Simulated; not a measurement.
## TaNO: Field gradients at the nuclei

The cell is an entry of the Crystallography Open Database (COD), taken as it stands.

Space group C2/m (No. 12); a = 12.9862, b = 3.8909, c = 6.7254 Å, β = 107.41°.

```csv
site,Wyckoff,site symmetry,x,y,z
Ta1,4i,m,0.6024,0.0000,0.2063
Ta3,4i,m,0.3110,0.0000,0.1942
N5,4i,m,0.7586,0.0000,0.1475
N7,4i,m,0.4458,0.0000,0.1372
O9,4i,m,0.1347,0.0000,0.2109
O11,4i,m,0.3586,0.0000,0.4931
```

One atom of each set is listed; the run and its k-mesh use a cell of 12 atoms with edges of 6.78, 6.78, 6.73 Å.

The numbers come from a DFT calculation (PBE, plane waves and PAW (field gradients read without the response of the frozen cores, which leaves them typically 4 to 6 % off), scalar-relativistic, 420 eV cutoff, Γ-centred 7×7×4 k-points, Fermi–Dirac smearing 0.02 eV).

Conventions: |V_zz| ≥ |V_yy| ≥ |V_xx|, η = (V_xx − V_yy)/V_zz, C_Q = eQV_zz/h.

¹⁸¹Ta: I = 7/2, Q = 3170 mb; N-14: I = 1, Q = 20.44 mb; O-17: I = 5/2, Q = -25.58 mb. Nuclear quadrupole moments: year-2017 set (Pyykkö).

```tsv
site	atoms	first shell	V_zz (10²¹ V/m²)	η	C_Q (MHz)
Ta1	2	3 O at 1.93–1.99 Å, 3 N at 1.95–2.21 Å	-6.87	0.31	-526
Ta3	2	4 N at 1.90–2.20 Å, 2 O at 1.92–2.33 Å	12.29	0.65	942
N5	2	4 Ta at 2.05–2.20 Å	-0.52	0.19	-0.256
N7	2	3 Ta at 1.90–2.21 Å	-2.02	0.75	-0.996
O9	2	3 Ta at 1.99–2.33 Å	-2.86	0.93	1.77
O11	2	2 Ta at 1.92–1.93 Å, angle 177°	1.43	0.38	-0.883
```

At O11 V_zz points along the line of its two bonds (within 4°).

At this cell the principal stresses reach 7 GPa in size with PBE, which can matter for small gradients. The largest force is 0.5 eV/Å, so the atoms aren't at the calculated equilibrium and relaxing them would move these values. Without spin–orbit coupling the gradients at and beside Ta can be off by some per cent, at some sites by more. Where η is near 1 the sign of V_zz means little.

The run behind this (12 atoms in its input) needed 35 s on one thread of Intel Xeon Platinum 8488C (Sapphire Rapids), with a peak memory of 0.73 GiB. The command was `dft run input.yaml --threads 1 --pin off --max-ram 3072MiB --backend cpu --events-out ev --progress --plain --runs-dir out`. The host was shared, and the program was a development build.
